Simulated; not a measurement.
## SCF settings and convergence: Ni

Ni is taken as an experimental structure (space group Fm-3m), 1 atom in the cell. Source: COD entry 2102293; the sample's temperature and pressure aren't taken into account, and it need not be the stable phase.

```
Ni
1.0
     0.00000    1.77210    1.77210
     1.77210    0.00000    1.77210
     1.77210    1.77210    0.00000
Ni
1
Direct
  0.00000 0.00000 0.00000
```

Numbers behind element symbols give the atom's place in this list.

Level of theory: DFT, PBE, PAW, plane waves, scalar-relativistic.

```
Plane-wave cutoff : 420 eV
k-point mesh      : 14×14×14 (Γ-centred)
Occupations       : Fermi–Dirac smearing, 0.05 eV
Spin              : collinear, starting moments Ni1 2.00 μB
```

The total moment includes the space between the atomic spheres.

The starting density is a sum of atomic densities. β is the mixing step of the charge; the magnetisation has a step of its own, which the program sets unless it is named.

A small moment in a metal is sensitive to the mesh and the smearing. With one magnetic atom in the cell its copies can only be parallel; orders in a larger cell may lie lower. Only one magnetic start was run, with no search, so the state need not be the lowest.

The run was started with:
```sh
dft run input.yaml --threads 2 --pin off --max-ram 5120MiB --backend cpu --events-out ev --progress --plain --runs-dir out
```

Machine: 2 threads of Arm Neoverse N1, on a shared host.

Each row changes the named settings. The search for lower states is off throughout, and rows that name a mixer don't switch to direct minimisation unless they say so. “A, then B” is a new run with the settings A changed by B. Counts include iterations that the program adds to test a close or to solve more bands, and some failed runs stop two short of their limit.

```csv
settings,iteration limit,outcome,wall time (s),result against the default run
default SCF settings,default,converged in 11 iterations,2.7,reference
misspelt key scf.maxiter,default,input refused,0.03,"YAML parse error: error: line 20 column 3: unknown field `maxiter`, expected one of max_iter, algorithm, n_extra_bands, self_checks, convergence, lower_state_search, omitted_lower_state_checks, lower_solution_reach, mixing, [...]"
"Fermi–Dirac width 0.01 eV, no switch to direct minimisation",50,converged in 10 iterations,3,"free energy shifted by +7.8 meV/atom, zero-width estimate unchanged, pressure -3.9 GPa against -4.0"
"MSR1 mixing, preconditioner none",50,converged in 11 iterations,2.9,the same free energy
"Broyden, β 0.7, preconditioner Kerker scaled by the density of states",50,converged in 18 iterations,3.5,the same free energy
"Anderson, β 0.8, history 12, no preconditioner",50,converged in 15 iterations,3.3,the same free energy
"Broyden, β 0.5, preconditioner LDOS",50,converged in 15 iterations,3.6,the same free energy
cutoff 700 eV,default,converged in 11 iterations,6,free energy shifted by -2.4 meV/atom
fixed occupations,50,input refused,0.08,"inconsistent input (scf.occupations.method, magnetization): a σ = 0 step fill (method: fixed, or a smearing width below the step floor) with no hard lock on the total moment puts the same N_el/2 bands in each spin channel, [...]"
"fixed occupations, then Fermi–Dirac smearing of 0.1 eV",50,converged in 9 iterations,2.4,"free energy shifted by -22.5 meV/atom, zero-width estimate shifted by -2.1 meV/atom, pressure -3.7 GPa against -4.0"
"Gaussian smearing, width 0.15 eV",50,converged in 10 iterations,2.5,"free energy shifted by -3.0 meV/atom, zero-width estimate shifted by -0.1 meV/atom"
"Broyden, β 0.3, preconditioner LDOS",50,converged in 16 iterations,3.8,the same free energy
```

With the default settings (MSR1 mixing, preconditioner none) the run converges, spin-polarised, site moments Ni1 0.68 μB, total 0.64 μB per cell, no gap on the k-mesh. At the default threshold and band count the same state takes 11 iterations at best (“default SCF settings”) and 18 at worst (“Broyden, β 0.7, preconditioner Kerker scaled by the density of states”). 2 of 12 runs gave no result.
